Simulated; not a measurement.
# V (Fm-3m): further runs

Aim: see how the results for V move with the level of theory and the settings. Levels: RPBE+U, revPBE+D3(BJ)-ATM. Tasks: single point, Wannier functions, density of states.

Everything below comes from runs of the program. Logs are shortened: lines on timing, memory, paths and dates and some standing lists are left out, and cuts for length are marked.

**1. The structure**

Symmetry: Fm-3m, No. 225, cubic system. The conventional cell has a = 3.790 Å, b = 3.790 Å, c = 3.790 Å, α = 90.00°, β = 90.00°, γ = 90.00°. Around V (site symmetry m-3m) lie 12 V at 2.68 Å.

This isn't the form of V at room conditions, which is bcc.

**2. Single point, RPBE+U, collinear spin, ferromagnetic start, 13.61 Å³/atom**

input.yaml reads:

```yaml
crystal:
  lattice:
    - [0.0, 1.895, 1.895]
    - [1.895, 0.0, 1.895]
    - [1.895, 1.895, 0.0]
  atoms:
    - { symbol: V, position: [0.0, 0.0, 0.0], spin: 2.0 }
hamiltonian:
  xc: rpbe
  pseudopotentials: { kind: paw }
  hubbard: { sites: [{ species: V, l: d, u_eff: 7.0 }] }
magnetization:
  spin_polarized: true
kpoints:
  mp_grid: { grid: [12, 12, 12] }
scf:
  occupations: { method: cold, width: 0.1 }
output:
  forces: true
  stress: true
  eigenvalues: true
  write_density: true
  write_potential: true
  elf: true
  volumetric_format: npy
```

Potentials or basis: built-in PAW.

Run with:

```
$ dft run input.yaml --threads 1 --pin off --max-ram 2560MiB --backend cpu --events-out ev --progress --plain --runs-dir out
```

Output:

```text
Warning: RAYON_NUM_THREADS=1 ignored (pool sized by the plan → 1); use --threads N
V: projections on atomic orbitals take those of the free atom [Ne] 3s2 3p6 3d3 4s2, of charge +0.00 (hamiltonian.pseudopotentials.projection_atoms); the dataset's partial waves leave at most 5.8e-7 of an orbital's norm unspanned inside its sphere
Engine: dft, x86_64-unknown-linux-gnu
Pseudopotentials: kind: paw
Pseudopotential: V, paw, valence charge 13, recommended cutoff 420 eV (normal), V.paw
Functional definition: RPBE
  parameter kappa = 0.804
  parameter beta = 0.06672455060314922
  exchange = rpbe_x(kappa = kappa, mu = beta*pi^2/3)
  correlation = pbe_c(beta = beta)
Crystal: 1 atoms, lattice volume = 13.610 Å³
Basis set: ecut = 420 eV, 283 PW (Γ), exchange–correlation on 36×36×36 points (8 copies of the dense FFT grid, shifted against one another)
Bands: 12, of which v1, the nominal top of the filled ones, is band 7 counted from 1 (6 counted from 0)
Symmetry: 48 space group operations
Space group: Fm-3m (ITA 225), of the structure as read, at distance tolerance 2.4e-5 Å
Magnetic group: BNS 225.116 (UNI 1618), of the structure as read, at distance tolerance 2.4e-5 Å
k-points: 72 of 1728
Non-local potential: V, projectors of the file, l = 0: 3, l = 1: 2, l = 2: 3, l = 3: 1
PAW form: soft (Blöchl's): semilocal exchange-correlation on the pseudo side does not see the compensation charge
PAW frozen core: V, regenerated for the run's functional, and the local potential with it (the file was generated under x = pbe(κ = 0.804, μ = 0.2195149727645171), c = pbe(β = 0.06672455060314922))
PAW one-centre angular grid: V, 590 points (default); XC on 64 Gauss nodes
Initial density: superposition of atomic densities (chi_scale 0.1, normalization cell)
Starting moments: Σ|m| = 2 μB on 1 of 1 site
Initial wavefunctions: pseudopotential atomic-orbital guess
Functional: x = rpbe, c = pbe(β = 0.06672455060314922)
iter 1 solved again at ethr=2.69e-3 eV; its pass at ethr=3.10e-3 eV (dr2=3.50e-1 eV) is discarded
SCF iter   1: F=—  HF=-2909.092361 eV  |F-HF|=—  |Δ(HF+E_count)|=         —  Δρ=5.16e-2 (↑2.72e-2 ↓5.16e-2)  dr2=3.50e-1  dr2_m=1.31e-1  M=2.670 μB ∫|m|=2.670 μB  β_m=1.00  ethr=2.69e-3  ⟨swp⟩=1.0  Hψ=11118  notcnv=0
preconditioner: auto → none  [metal: Δε(μ)=0.043 eV  Ē_g=9.300 eV  σ=0.100 eV  W_gap=0.24  n_scr=0 (ndim 8)  ℏωp=22.5 eV  f_vac=0.000  D(μ)=1.89/eV (n_scr^D=26)]
SCF iter   2: F=—  HF=-2909.428824 eV  |F-HF|=—  |Δ(HF+E_count)|=   3.36e-1  Δρ=3.90e-2 (↑3.90e-2 ↓2.75e-2)  dr2=1.92e-2  dr2_m=1.31e-1  M=3.129 μB ∫|m|=3.129 μB  β_m=1.00  ethr=2.69e-3  ⟨swp⟩=2.8  Hψ=3225  notcnv=0
SCF iter   3: F=—  HF=-2909.719943 eV  |F-HF|=—  |Δ(HF+E_count)|=   2.91e-1  Δρ=2.35e-2 (↑2.35e-2 ↓8.23e-3)  dr2=3.91e-2  dr2_m=2.35e-2  M=3.330 μB ∫|m|=3.330 μB  β_m=1.00  ethr=1.48e-4  ⟨swp⟩=2.4  Hψ=3360  notcnv=0  defer=4
SCF iter   4: F=—  HF=-2909.924131 eV  |F-HF|=—  |Δ(HF+E_count)|=   2.04e-1  Δρ=1.27e-2 (↑1.27e-2 ↓8.02e-3)  dr2=4.29e-3  dr2_m=1.18e-2  M=3.516 μB ∫|m|=3.516 μB  β_m=0.30  ethr=1.48e-4  ⟨swp⟩=2.0  Hψ=3477  notcnv=0  defer=4
Mixer restart at iter 4: flushing history
spin-set hold released at iteration 4 (site moments contracting): the magnetisation degrees of freedom join the quasi-Newton model from the next iteration; the mixer history was flushed
SCF iter   5: F=—  HF=-2911.210284 eV  |F-HF|=—  |Δ(HF+E_count)|=         —  Δρ=3.73e-2 (↑3.73e-2 ↓1.16e-2)  dr2=2.50e-2  dr2_m=6.00e-2  M=3.610 μB ∫|m|=3.610 μB  β_m=1.00  ethr=3.30e-5  ⟨swp⟩=1.8  Hψ=2199  notcnv=0  defer=2
Mixer restart at iter 5: flushing history
SCF iter   6: F=—  HF=-2910.521357 eV  |F-HF|=—  |Δ(HF+E_count)|=   6.89e-1  Δρ=2.49e-2 (↑2.49e-2 ↓7.65e-3)  dr2=7.02e-2  dr2_m=2.43e-2  M=3.797 μB ∫|m|=3.797 μB  β_m=0.30  ethr=3.85e-4  ⟨swp⟩=3.0  Hψ=3725  notcnv=0  defer=2
SCF iter   7: F=—  HF=-2910.520494 eV  |F-HF|=—  |Δ(HF+E_count)|=   8.63e-4  Δρ=1.12e-2 (↑1.12e-2 ↓6.07e-3)  dr2=1.04e-2  dr2_m=7.15e-3  M=3.796 μB ∫|m|=3.796 μB  β_m=0.43  ethr=3.85e-4  ⟨swp⟩=2.6  Hψ=3348  notcnv=0  defer=3
SCF iter   8: F=—  HF=-2910.536292 eV  |F-HF|=—  |Δ(HF+E_count)|=   1.58e-2  Δρ=7.69e-3 (↑7.69e-3 ↓4.49e-3)  dr2=3.77e-3  dr2_m=3.82e-3  M=3.849 μB ∫|m|=3.849 μB  β_m=0.38  ethr=8.03e-5  ⟨swp⟩=2.1  Hψ=2497  notcnv=0  defer=3
Mixer restart at iter 8: flushing history
SCF iter   9: F=—  HF=-2916.350004 eV  |F-HF|=—  |Δ(HF+E_count)|=         —  Δρ=1.17e-1 (↑1.17e-1 ↓3.93e-2)  dr2=2.71e-1  dr2_m=6.44e-1  M=3.006 μB ∫|m|=3.006 μB  β_m=1.00  ethr=2.90e-5  ⟨swp⟩=2.1  Hψ=3438  notcnv=0  defer=3
Mixer restart at iter 9: flushing history
SCF iter  10: F=—  HF=-2910.777799 eV  |F-HF|=—  |Δ(HF+E_count)|=    5.57e0  Δρ=1.55e-2 (↑1.55e-2 ↓6.42e-3)  dr2=2.99e-2  dr2_m=5.86e-3  M=3.002 μB ∫|m|=3.003 μB  β_m=0.70  ethr=3.85e-4  ⟨swp⟩=2.4  Hψ=4123  notcnv=0  defer=4
SCF iter  11: F=—  HF=-2910.775477 eV  |F-HF|=—  |Δ(HF+E_count)|=   2.32e-3  Δρ=7.58e-3 (↑7.58e-3 ↓4.94e-3)  dr2=1.50e-2  dr2_m=6.35e-4  M=3.000 μB ∫|m|=3.003 μB  β_m=0.58  ethr=2.30e-4  ⟨swp⟩=2.1  Hψ=4015  notcnv=0  defer=8
[...]
SCF 1 converged in 21 iterations: F = -2910.771058 eV  dr2 = 1.06e-10
[...]
Initial density: read from a saved state, or passed on in memory by an earlier SCF of this step, an earlier step, the calling program or the single point that the run made first
Starting moments: Σ|m| = 2 μB on 1 of 1 site; this step starts from the density that it was given
Initial wavefunctions: those read from a saved state, or passed on in memory by an earlier step or the calling program
iter 1 solved again at ethr=1.14e-8 eV; its pass at ethr=3.10e-3 eV (dr2=1.48e-6 eV) is discarded
SCF iter   1: F=—  HF=-2910.772858 eV  |F-HF|=—  |Δ(HF+E_count)|=         —  Δρ=1.12e-4 (↑9.52e-5 ↓1.12e-4)  dr2=1.48e-6  dr2_m=1.02e-6  M=3.002 μB ∫|m|=3.007 μB  β_m=0.30  ethr=1.14e-8  ⟨swp⟩=1.0  Hψ=9518  notcnv=0
preconditioner: auto → none  [metal: Δε(μ)=0.330 eV  Ē_g=11.340 eV  σ=0.100 eV  W_gap=0.47  n_scr=0 (ndim 8)  ℏωp=22.5 eV  f_vac=0.000  D(μ)=0.10/eV (n_scr^D=0)]
SCF iter   2: F=-2910.772863 eV  HF=-2910.772860 eV  |F-HF|=2.56e-6  |Δ(HF+E_count)|=   2.06e-6  Δρ=8.62e-5 (↑5.72e-5 ↓8.62e-5)  dr2=5.49e-7  dr2_m=5.37e-7  M=3.002 μB ∫|m|=3.007 μB  ethr=1.14e-8  ⟨swp⟩=2.0  Hψ=2911  notcnv=0
SCF 2 converged in 2 iterations: F = -2910.772863 eV  dr2 = 5.49e-7
iter 1 solved again at ethr=4.20e-9 eV; its pass at ethr=7.69e-6 eV (dr2=5.46e-7 eV) is discarded
SCF iter   1: F=—  HF=-2910.772860 eV  |F-HF|=—  |Δ(HF+E_count)|=         —  Δρ=8.67e-5 (↑5.65e-5 ↓8.67e-5)  dr2=5.46e-7  dr2_m=5.36e-7  M=3.002 μB ∫|m|=3.007 μB  ethr=4.20e-9  ⟨swp⟩=1.0  Hψ=11822  notcnv=0
SCF iter   2: F=—  HF=-2910.472877 eV  |F-HF|=—  |Δ(HF+E_count)|=   3.00e-1  Δρ=1.73e-2 (↑1.73e-2 ↓1.01e-2)  dr2=2.54e-2  dr2_m=1.70e-2  M=3.675 μB ∫|m|=3.675 μB  ethr=7.69e-6  ⟨swp⟩=1.0  Hψ=11604  notcnv=0
SCF iter   3: F=—  HF=-2910.563954 eV  |F-HF|=—  |Δ(HF+E_count)|=   9.11e-2  Δρ=2.92e-3 (↑2.92e-3 ↓2.51e-3)  dr2=1.13e-3  dr2_m=1.50e-4  M=3.912 μB ∫|m|=3.912 μB  ethr=2.17e-5  ⟨swp⟩=1.0  Hψ=5640  notcnv=0
an SCF towards Hund's moment on open shells that bore less, with the run's symmetry operations kept, reached no lower state that the run goes on to. This is no proof of a minimum
iter 1 solved again at ethr=4.20e-9 eV; its pass at ethr=7.69e-6 eV (dr2=5.46e-7 eV) is discarded
SCF iter   1: F=—  HF=-2910.772860 eV  |F-HF|=—  |Δ(HF+E_count)|=         —  Δρ=8.67e-5 (↑5.65e-5 ↓8.67e-5)  dr2=5.46e-7  dr2_m=5.36e-7  M=3.002 μB ∫|m|=3.007 μB  ethr=4.20e-9  ⟨swp⟩=1.0  Hψ=11822  notcnv=0
SCF iter   2: F=—  HF=-2910.518674 eV  |F-HF|=—  |Δ(HF+E_count)|=   2.54e-1  Δρ=1.27e-2 (↑1.27e-2 ↓6.71e-3)  dr2=2.37e-2  dr2_m=3.74e-3  M=3.711 μB ∫|m|=3.711 μB  ethr=7.69e-6  ⟨swp⟩=1.0  Hψ=11640  notcnv=0
SCF iter   3: F=—  HF=-2910.564972 eV  |F-HF|=—  |Δ(HF+E_count)|=   4.63e-2  Δρ=7.40e-4 (↑7.40e-4 ↓4.15e-4)  dr2=3.50e-5  dr2_m=2.80e-5  M=3.945 μB ∫|m|=3.945 μB  ethr=2.08e-5  ⟨swp⟩=1.0  Hψ=5554  notcnv=0
an SCF towards Hund's moment on open shells that bore less, with the run's symmetry operations kept, reached no lower state that the run goes on to. This is no proof of a minimum
this state was not tested for a lower state beside it, because cold or Methfessel-Paxton smearing, or corrected tetrahedra, fill the levels in a way that the test cannot read (fill_not_monotonic; see scf.lower_state_search)
SCF converged after 21 iterations
an eigenvalue changed by more than its tolerance at an iteration that met the thresholds in force, so the SCF went on 1 time: the last check found none over its tolerance
Magnetization: 3.0007 μB (8.0003 up, 4.9997 down)
Absolute magnetization: 3.0057 μB (∫|ρ↑−ρ↓|, with the PAW one-centre terms)
Spin contamination: 0.0091 ħ² per cell (⟨S²⟩ above its minimum at these occupations)
Per-site moments (μB) at R_I (Å): [(2.6187456219919194, 1.1054730640375188)]
Free energy (F): -2910.771058 eV
Harris-Foulkes:  -2910.771058 eV  (|F-HF|=1.75e-9)
Internal energy: -2910.770554 eV  (E = F + TS)
E sigma→0 (E₀):  -2910.770890 eV
Entropy (-TS):   -0.000504 eV (-0.504 meV/atom)
Fermi energy:    18.404782 eV
Step filling:    the computed levels leave a gap of 0.0317 eV = 0.3 smearing widths at the electron count; against every level under it full and every level over it empty, smearing changes F+E_penalty+E_count by -0.276 meV and its σ→0 estimate by -0.108 meV
--- Per-component energies (eV) ---
  E_band       = -138.064308
  E_kinetic    = 340.151399
  E_local      = -918.221335  (includes V_loc(G=0)·N_el)
  E_nonlocal   = -38.930334
  E_hartree    = 427.964989
  E_xc         = -130.802859
  E_vxc        = -165.455311  (∫ρ·V_xc dr)
  E_hubbard    = 3.177430  (on-site DFT+U / exact-exchange correction)
  E_vhub       = -7.281935  (the Hubbard potential's part of the band-sum identity)
  E_paw        = -1122.099728  (= ΣΔE_a)
  E_vpaw       = -204.256777  (= ΣTr[D̂ρ^β])
  E_aug_tail   = 0.000264  (compensation charges beyond the density's cutoff)
  E_ewald      = -1471.958528
  E_core_change = -0.051851  (= ΣΔE_core)
  E_smearing   = -0.000504  (= −TS)
  E_closure    = 0.000000  (closes the sum)
  Σ components = -2910.771058   (vs F -2910.771058, Δ=0.00e0)
--- Forces (eV/Å), atoms counted from 1 ---
  atom   1  V     -0.00000000     0.00000000     0.00000000
  max |Σ_I F_I| component: 1.36e-31 eV/Å
--- Stress (GPa, compression-positive) ---
       80.166961      -0.000000       0.000000
        0.000000      80.166961       0.000000
        0.000000      -0.000000      80.166961
  P = ⅓ Tr σ = 80.1670 GPa (801.670 kbar)
--- Band table (eV; the first three rows and the last of 144) ---
  k-point 0 ↑: bands = ["-47.1601", "-20.4816", "-20.4816", "-20.4816", "9.2633", "13.2393", "13.2393", "13.2393", "20.6975", "20.6975", "33.4626", "39.4919"]
  k-point 1 ↑: bands = ["-47.1480", "-20.5472", "-20.4899", "-20.4899", "9.5222", "13.0999", "13.3381", "13.3381", "20.6341", "20.6341", "33.6503", "37.6065"]
  k-point 2 ↑: bands = ["-47.1176", "-20.7239", "-20.5125", "-20.5125", "10.1587", "12.8708", "13.6055", "13.6055", "20.4894", "20.4894", "33.4690", "35.2925"]
  k-point 71 ↓: bands = ["-44.4094", "-18.5635", "-18.5635", "-18.3153", "17.4217", "20.9448", "20.9448", "22.1355", "26.5320", "28.5534", "28.5534", "29.7573"]
Occupation matrices written to <dir>
```

Run time: 12 s. Hardware: 1 thread of Intel Xeon Platinum 8375C at 2.90GHz (Ice Lake), shared host; peak memory 0.44 GiB.

Results:

```yaml
Free_energy: -2910.7711 eV
Pressure: 80.2 GPa
Band_gap_on_the_k_mesh: 0.03 eV, indirect (least direct gap 0.04 eV)
Net_moment: 3.00 μB per cell
Absolute_moment: 3.01 μB per cell
Site_moments: V +2.62 μB
```

Caveat: the magnetic or orbital state may not be the lowest; the pressure on the cell as given is tens of GPa; the PAW data sets come from PBE, with cores solved anew for the run's functional, which leaves a small shift of forces and pressure; the U is typed as a test and isn't derived for this compound.

[end of part 1 of 2]
